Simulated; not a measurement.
The system is TiSe.

```
CELL_PARAMETERS angstrom
3.55900 0.00000 0.00000
-1.77950 3.08218 0.00000
0.00000 0.00000 6.22000
ATOMIC_POSITIONS crystal
Se 0.66667 0.33333 0.75000
Se 0.33333 0.66667 0.25000
Ti 0.00000 0.00000 0.50000
Ti 0.00000 0.00000 0.00000
```

* Program: an electronic-structure code
* Task: single point
* Functional: PBEsol
* Potentials or basis: all-electron LAPW, scalar-relativistic
* Cutoff: 267 eV (chosen from the basis error)
* Basis error allowed: 0.001 eV/atom
* k mesh: 9 × 9 × 5
* Occupations: fermi-dirac, width 0.05 eV
* Spin: no spin polarisation

On this cell: pressure -0.7 GPa; largest force under 0.003 eV/Å; band gap on the k mesh none (metal or under the smearing width).

The same run follows on a disturbed copy (atoms moved at random, drawn with an rms of 0.05 Å):

```
Se Ti
1.0
     3.55900    0.00000    0.00000
    -1.77950    3.08218    0.00000
     0.00000    0.00000    6.22000
Se Ti
2 2
Cartesian
  1.7339 1.0438 4.6463
  0.0132 2.0339 1.5431
  0.0049 -0.0145 3.1325
  -0.0560 0.0188 -0.0079
```

Task: What does the disturbed cell give?

Result: The energy (extrapolated to zero smearing) moves by +7.4 meV/atom; pressure -0.4 GPa; largest force 0.461 eV/Å; band gap on the k mesh none (metal or under the smearing width).

Forces in eV/Å, atoms in the order of the input:
```
Se   0.221 -0.150  0.210
Se  -0.306  0.184  0.113
Ti  -0.250  0.145 -0.359
Ti   0.335 -0.179  0.036
```

Stress tensor (GPa, compression positive):
```
-4.34  0.92  0.10
 0.92 -3.18 -0.06
 0.10 -0.06  6.19
```

Of two timed runs behind this (PBEsol single point; inputs of 4 atoms), the shorter needed 17 s of wall time and the longer 3.3 min, on 2 threads of Arm Neoverse V1. Launch command: `dft run input.yaml --threads 2 --pin off --max-ram 8192MiB --backend cpu --events-out ev --progress --plain --runs-dir out`. The hosts were shared, so the times are rough. The program was a development build.
